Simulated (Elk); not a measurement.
## Density of states of Ti

```
CELL_PARAMETERS angstrom
2.93573 0.00000 0.00000
-1.46787 2.54242 0.00000
0.00000 0.00000 4.64086
ATOMIC_POSITIONS crystal
Ti 0.33333 0.66667 0.25000
Ti 0.66667 0.33333 0.75000
```

The cell is the one relaxed in the Materials Project (mp-46), not relaxed further here; entries there can be hypothetical.

These are results of DFT, TB-mBJ exchange potential with LDA correlation, all-electron APW+lo, Dirac cores, scalar-relativistic bands in Elk 11.2.3 with local patches, not measurements.

Sampling and basis: a Γ-centred 13×13×7 k mesh, Fermi–Dirac smearing of 0.0816 eV, R·Kmax = 8 on the mean sphere radius, lmax = 10, no spin polarisation; no run of a second program bears this one out, and levels, gaps and moments can depend on Elk's basis and start.

States per eV and cell, averaged over 0.4 eV, from -5.9 to 6.6 eV, with energies (bin centres) from the Fermi level; empty bins are left out. The partial columns, the largest 5 alone, are parts inside the muffin-tin spheres by angular momentum, or the part between the spheres (interstitial), summed over atoms of an element.

```json
{"E (eV)": "-5.8", "total": "0.02", "Ti d": "0.00", "interstitial": "0.01", "Ti p": "0.00", "Ti s": "0.01", "Ti f": "0.00"}
{"E (eV)": "-5.4", "total": "0.09", "Ti d": "0.00", "interstitial": "0.06", "Ti p": "0.00", "Ti s": "0.03", "Ti f": "0.00"}
{"E (eV)": "-5.0", "total": "0.16", "Ti d": "0.00", "interstitial": "0.10", "Ti p": "0.01", "Ti s": "0.06", "Ti f": "0.00"}
{"E (eV)": "-4.7", "total": "0.22", "Ti d": "0.00", "interstitial": "0.14", "Ti p": "0.01", "Ti s": "0.07", "Ti f": "0.00"}
{"E (eV)": "-4.3", "total": "0.30", "Ti d": "0.01", "interstitial": "0.18", "Ti p": "0.02", "Ti s": "0.09", "Ti f": "0.00"}
{"E (eV)": "-3.9", "total": "0.36", "Ti d": "0.02", "interstitial": "0.21", "Ti p": "0.02", "Ti s": "0.10", "Ti f": "0.00"}
{"E (eV)": "-3.5", "total": "0.45", "Ti d": "0.04", "interstitial": "0.26", "Ti p": "0.03", "Ti s": "0.11", "Ti f": "0.00"}
{"E (eV)": "-3.1", "total": "0.63", "Ti d": "0.09", "interstitial": "0.35", "Ti p": "0.05", "Ti s": "0.14", "Ti f": "0.00"}
{"E (eV)": "-2.7", "total": "1.15", "Ti d": "0.33", "interstitial": "0.56", "Ti p": "0.07", "Ti s": "0.19", "Ti f": "0.00"}
{"E (eV)": "-2.3", "total": "1.99", "Ti d": "0.81", "interstitial": "0.86", "Ti p": "0.09", "Ti s": "0.23", "Ti f": "0.00"}
{"E (eV)": "-2.0", "total": "2.72", "Ti d": "1.37", "interstitial": "1.04", "Ti p": "0.12", "Ti s": "0.18", "Ti f": "0.00"}
{"E (eV)": "-1.6", "total": "2.84", "Ti d": "1.63", "interstitial": "0.99", "Ti p": "0.13", "Ti s": "0.09", "Ti f": "0.01"}
{"E (eV)": "-1.2", "total": "2.62", "Ti d": "1.60", "interstitial": "0.84", "Ti p": "0.14", "Ti s": "0.04", "Ti f": "0.01"}
{"E (eV)": "-0.8", "total": "3.58", "Ti d": "2.22", "interstitial": "1.10", "Ti p": "0.22", "Ti s": "0.03", "Ti f": "0.01"}
{"E (eV)": "-0.4", "total": "2.61", "Ti d": "1.68", "interstitial": "0.75", "Ti p": "0.15", "Ti s": "0.02", "Ti f": "0.01"}
{"E (eV)": "0.0", "total": "2.18", "Ti d": "1.55", "interstitial": "0.52", "Ti p": "0.10", "Ti s": "0.01", "Ti f": "0.01"}
{"E (eV)": "0.4", "total": "4.09", "Ti d": "3.04", "interstitial": "0.86", "Ti p": "0.16", "Ti s": "0.02", "Ti f": "0.02"}
{"E (eV)": "0.7", "total": "4.83", "Ti d": "3.67", "interstitial": "0.93", "Ti p": "0.18", "Ti s": "0.03", "Ti f": "0.02"}
{"E (eV)": "1.1", "total": "4.59", "Ti d": "3.59", "interstitial": "0.80", "Ti p": "0.17", "Ti s": "0.02", "Ti f": "0.02"}
{"E (eV)": "1.5", "total": "2.77", "Ti d": "2.26", "interstitial": "0.41", "Ti p": "0.08", "Ti s": "0.01", "Ti f": "0.01"}
{"E (eV)": "1.9", "total": "2.39", "Ti d": "2.09", "interstitial": "0.25", "Ti p": "0.03", "Ti s": "0.00", "Ti f": "0.01"}
{"E (eV)": "2.3", "total": "2.65", "Ti d": "2.41", "interstitial": "0.21", "Ti p": "0.02", "Ti s": "0.00", "Ti f": "0.01"}
{"E (eV)": "2.7", "total": "3.83", "Ti d": "3.55", "interstitial": "0.23", "Ti p": "0.02", "Ti s": "0.01", "Ti f": "0.01"}
{"E (eV)": "3.1", "total": "5.64", "Ti d": "5.31", "interstitial": "0.28", "Ti p": "0.03", "Ti s": "0.01", "Ti f": "0.01"}
{"E (eV)": "3.4", "total": "2.82", "Ti d": "2.59", "interstitial": "0.17", "Ti p": "0.04", "Ti s": "0.02", "Ti f": "0.00"}
{"E (eV)": "3.8", "total": "1.13", "Ti d": "0.90", "interstitial": "0.15", "Ti p": "0.06", "Ti s": "0.03", "Ti f": "0.00"}
{"E (eV)": "4.2", "total": "0.95", "Ti d": "0.68", "interstitial": "0.16", "Ti p": "0.08", "Ti s": "0.03", "Ti f": "0.00"}
{"E (eV)": "4.6", "total": "0.82", "Ti d": "0.54", "interstitial": "0.17", "Ti p": "0.08", "Ti s": "0.03", "Ti f": "0.00"}
{"E (eV)": "5.0", "total": "0.72", "Ti d": "0.44", "interstitial": "0.17", "Ti p": "0.09", "Ti s": "0.02", "Ti f": "0.00"}
{"E (eV)": "5.4", "total": "0.69", "Ti d": "0.39", "interstitial": "0.18", "Ti p": "0.10", "Ti s": "0.02", "Ti f": "0.00"}
{"E (eV)": "5.8", "total": "0.67", "Ti d": "0.35", "interstitial": "0.19", "Ti p": "0.10", "Ti s": "0.03", "Ti f": "0.00"}
{"E (eV)": "6.1", "total": "0.61", "Ti d": "0.30", "interstitial": "0.18", "Ti p": "0.10", "Ti s": "0.03", "Ti f": "0.00"}
{"E (eV)": "6.5", "total": "0.52", "Ti d": "0.23", "interstitial": "0.17", "Ti p": "0.09", "Ti s": "0.03", "Ti f": "0.00"}
```

Problem. Which of the resolved shells contributes most within 0.3 eV of the Fermi level?

Solution. Ti d, with 72 % of all states there; Ti p follows with 4 %.

Problem. Where is the centre of the filled Ti d states between -15 eV and the top of the filled states?

Solution. -1.25 eV from the Fermi level.

Run time: the Elk run behind this (2 atoms in its input) took 6.2 min of wall time on one thread (processor not recorded).
